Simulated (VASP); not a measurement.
Set up this calculation in VASP 6.6.1, as the native input.

```yaml
Task: relaxation of cell and atoms
Functional: PBE
Potentials_or_basis: VASP PAW PBE potentials, release 64 (Ti_sv, B)
Cutoff: 520 eV
k_mesh: 18 × 18 × 18
Occupations: gaussian, width 0.1 eV
Spin: no spin polarisation
Further_INCAR_settings: ALGO = Normal; EDIFF = 1e-07; IBRION = 2; POTIM = 0.3; EDIFFG = -0.005; NSW = 60; ISIF = 3
```

The structure of TiB lies in POSCAR:

```
TiB                                     
1.0
   -0.0000000000      2.4753502988      2.4753502988
    2.4753502988     -0.0000000000      2.4753502988
    2.4753502988      2.4753502988      0.0000000000
  Ti              B             
     1     1
Direct
     0.7500000000000000    0.7500000000000000    0.7500000000000000
     0.0000000000000000    0.0000000000000000    1.0000000000000000
```

One way to write it, as run:

INCAR

```
SYSTEM = TiB
ALGO = Normal
EDIFF = 1E-7
EDIFFG = -0.005
ENCUT = 520
GGA = PE
IBRION = 2
ISIF = 3
ISMEAR = 0
LASPH = .True.
LCHARG = .False.
LREAL = .False.
LWAVE = .False.
NELM = 120
NSW = 60
POTIM = 0.3
PREC = Accurate
SIGMA = 0.1
```

KPOINTS

```
k-points
0
Gamma
  18 18 18
  0 0 0
```

Potentials or basis: VASP PAW PBE potentials, release 64 (Ti_sv, B).

Launch:

```console
$ cat potpaw_PBE.64/Ti_sv/POTCAR potpaw_PBE.64/B/POTCAR > POTCAR
$ mpirun -np 1 vasp_std > vasp.out
```

It gave:

| Item | Value |
| --- | --- |
| Relaxed volume | 15.25 Å³/atom |
| Relaxed cell | a = 3.507 Å, b = 3.507 Å, c = 3.507 Å, α = 60.00°, β = 60.00°, γ = 60.00° |
| Space group after relaxing (to 0.05 Å) | F-43m (No. 216) |
| Energy gained by relaxing | 0.1 meV/atom |
| Ionic steps | 3 |
| Pressure after relaxing | 0.0 GPa |
| Band gap on the k mesh | none (metal or under the smearing width) |

Wall time 69 s on 1 thread of Intel(R) Xeon(R) 6975P-C (Granite Rapids) (shared host), peak memory 0.22 GiB.
